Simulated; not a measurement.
Runs of the program on Mg3Fe. It takes space group Pmm2 (No. 25, orthorhombic). The conventional cell has a = 2.933 Å, b = 4.670 Å, c = 5.149 Å, α = 90.00°, β = 90.00°, γ = 90.00°. Fe (site symmetry mm2) is surrounded by 10 Mg at 2.80 to 2.98 Å and 2 Fe at 2.93 Å. Mg (site symmetry mm2) has 10 Mg at 2.80 to 3.13 Å and 2 Fe at 2.80 Å as nearest neighbours. Mg (site symmetry mm2) is surrounded by 8 Mg at 2.80 to 3.13 Å and 4 Fe at 2.88 Å. Around Mg (site symmetry mm2) lie 8 Mg at 2.93 Å and 4 Fe at 2.94 to 2.98 Å. The cell comes from a database or a generator and needn't be the stable form of this composition.

```csv
cell,target pressure (GPa),gap on the mesh (eV),pressure (GPa),moment (μB)
relaxed to 2 GPa,2,none,2.0,2.62
relaxed,0,none,0.0,(a)
relaxed to 20 GPa,20,none,20.0,2.38
relaxed to 5 GPa,5,none,5.0,2.55
relaxed to 10 GPa,10,none,10.0,(b)
```

Alike in all rows: task relaxation of cell and atoms; level r2SCAN; potentials or basis built-in PAW; spin collinear, ferromagnetic start; k mesh 9 × 6 × 5; cutoff (eV) 500; smearing fermi-dirac 0.05 eV.

**Question.** Fill in the values left out.

**Answer.** (a) 2.66; (b) 2.48.

Caveats: the magnetic or orbital state may not be the lowest; the plane-wave basis is chosen anew once the cell has moved, so the energies of steps on either side of that aren't comparable; the PAW data sets come from PBE, with cores solved anew for the run's functional, which leaves a small shift of forces and pressure.

A gap of «none» marks a metal or a gap under the smearing width.

Cost: 5 timed runs behind this (r2SCAN cell relaxation; inputs of 4 atoms) took 3.5 to 7.8 min of wall time each (median 4.5 min), on 2 threads of Intel Xeon Platinum 8488C (Sapphire Rapids). Launch command: `dft run input.yaml --threads 2 --pin off --max-ram 5632MiB --backend cpu --events-out ev --progress --plain --runs-dir out`. The hosts were shared, and the program was a development build.
